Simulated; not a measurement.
Crystal: TaRu.

```
Ta Ru
1.0
     3.18700    0.00000    0.00000
     0.00000    3.18700    0.00000
     0.00000    0.00000    3.18700
Ta Ru
1 1
Direct
  0.50000 0.50000 0.50000
  0.00000 0.00000 0.00000
```

Base run:

* Program: an electronic-structure code
* Functional: PBEsol
* Potentials or basis: all-electron LAPW, scalar-relativistic
* Cutoff: 271 eV (chosen from the basis error)
* Basis error allowed: 0.001 eV/atom
* k mesh: 8 × 8 × 8
* Occupations: fermi-dirac, width 0.05 eV
* Spin: no spin polarisation

Its results: pressure -10.6 GPa.

Q: The run is repeated on the same cell with these changes: functional from PBEsol to LDA. What comes out?

A: Pressure -15.7 GPa.

LDA binds more tightly than PBEsol, so the same cell stands under less pressure.

Of two timed runs behind this (inputs of 2 atoms), the shorter needed 23 s of wall time and the longer 25 s, on one thread of Arm Neoverse V1. The hosts were shared, so the times are rough. The program was a development build.
